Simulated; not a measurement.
**CuPd (Pm-3m), two-dimensional strain map**

Computed with an electronic-structure code, DFT PBEsol, scalar-relativistic, plane waves, PAW. The runs took a 420 eV cutoff, a Γ-centred 16×16×16 mesh and Gaussian smearing (0.15 eV). No spin polarisation. Energies are free energies at this smearing, counted from the undisturbed cell; pressure is positive in compression.

The starting cell (as given, not relaxed at this level; it stands at -4.6 GPa, and it needn't be the usual structure):

```
Cu Pd
1.0
     2.98800    0.00000    0.00000
     0.00000    2.98800    0.00000
     0.00000    0.00000    2.98800
Cu Pd
1 1
Direct
  0.00000 0.00000 0.00000
  0.50000 0.50000 0.50000
```

The cell is strained by p along both x and y and by q along z, fractional coordinates fixed. Points are written (p, q).

Energy above the undisturbed cell in meV/atom (a dash: not computed):

```csv
p \ q,-0.030,-0.015,0.000,0.015,0.030
-0.030,28.6,14.4,?,-0.6,-2.4
-0.015,4.2,-2.4,-4.8,-3.5,1.1
0.000,-4.1,-4.0,0.0,?,17.7
0.015,1.7,7.8,17.4,30.1,?
0.030,19.5,31.0,45.7,63.0,?
```

Task: Fill in the withheld energies.

Result: (-0.030, 0.000): 4.9; (0.000, 0.015): 7.3; (0.015, 0.030): 45.4; (0.030, 0.030): 82.8.

Run times: 25 of the runs behind this (PBEsol single point; inputs of 2 atoms) needed 3.5 to 14 s of wall time each (median 9.3 s), on one thread of Arm Neoverse V1 or Arm Neoverse V2. The hosts were shared with other jobs. The program was a development build.
